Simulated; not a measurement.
Crystal: TlI.

```
CELL_PARAMETERS angstrom
4.19800 0.00000 0.00000
0.00000 4.19800 0.00000
0.00000 0.00000 4.19800
ATOMIC_POSITIONS crystal
Tl 0.00000 0.00000 0.00000
I 0.50000 0.50000 0.50000
```

Base run:

| Quantity | Value |
| --- | --- |
| Program | unnamed code |
| Functional | HSE06 |
| Potentials or basis | all-electron PAW datasets made for the crystal |
| Cutoff | 290 eV |
| Density cutoff | 1160 eV |
| k mesh | 4 × 4 × 4 |
| Occupations | fermi-dirac, width 0.05 eV |
| Spin | no spin polarisation |

Its results: band gap on the k mesh 2.25 eV, indirect (least direct gap 2.59 eV).

The run is repeated on the same cell with these changes: functional from HSE06 to PBEsol; cutoff from 290 eV to 240 eV; density cutoff from 1160 eV to 960 eV; k mesh from 4 × 4 × 4 to 6 × 6 × 6. What comes out?

Band gap on the k mesh 1.52 eV, indirect (least direct gap 1.86 eV).

Several settings changed at once, so the effect can't be laid on one alone.

Caveats: spin-orbit coupling is left out, which as a rule narrows the gap of such compounds by several tenths of an eV.

A k mesh can miss the band edges.

Not every run made on this cell is shown here.

Wall times with 2 atoms in the input: PBEsol band structure, 10 s on one thread of Arm Neoverse V1; HSE06 single point, 2.2 min on one thread of AMD EPYC 7R43 (Zen 3). Each time covers all that its run computed. The hosts were shared with other jobs. The program was a development build.
